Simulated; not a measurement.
# LaTe: from pressures at one cell to lattice constants

```
CELL_PARAMETERS angstrom
0.00000 3.21100 3.21100
3.21100 0.00000 3.21100
3.21100 3.21100 0.00000
ATOMIC_POSITIONS crystal
La 0.00000 0.00000 0.00000
Te 0.50000 0.50000 0.50000
```

The cell is COD entry 1537884, as deposited and not checked against the literature; nothing was relaxed.

Spin–orbit coupling is left out, though it moves levels of the heavy atoms by tenths of an eV or more.

All-electron LAPW, scalar-relativistic.

Numerical set-up: a Γ-centred 10×10×10 k mesh, Fermi–Dirac smearing of 0.08 eV, basis error target 1 meV/atom, no spin polarisation.

With PBE, a Birch–Murnaghan fit over five volumes gives V0 = 34.17 Å³/atom, B0 = 54.4 GPa and B0′ = 4.52. At the listed cell (33.11 Å³/atom) the functionals give these pressures:

```json
{"functional": "PBE", "P (GPa)": "1.85"}
{"functional": "LDA", "P (GPa)": "-2.14"}
{"functional": "PBEsol", "P (GPa)": "-0.81"}
{"functional": "r²SCAN", "P (GPa)": "2.17"}
```

Problem. Taking the stiffness at this cell, B = B0 + B0′P = 62.8 GPa, to hold for all functionals, estimate each one's zero-pressure volume for this shape.

Solution. Murnaghan's form from the cell, V0 = V (1 − B0′P/B)^(−1/B0′), gives LDA 32.07, PBEsol 32.70, r²SCAN 34.37 Å³/atom, against 34.17 for PBE; in length, LDA -2.1 %, PBEsol -1.5 %, r²SCAN +0.2 % from PBE. Each functional's own stiffness differs, by 20 to 30 % at times, and the shifts of volume are uncertain by as much.

Cost: 8 timed runs behind this (inputs of 2 atoms) took 8 to 23 s of wall time each (median 17 s), on one thread of Intel Xeon 6975P-C (Granite Rapids), where recorded. Launch command: `dft run input.yaml --threads 1 --pin off --max-ram 2048MiB --backend cpu --events-out ev --progress --plain --runs-dir out`. Some hosts were shared with other jobs. The program was a development build.
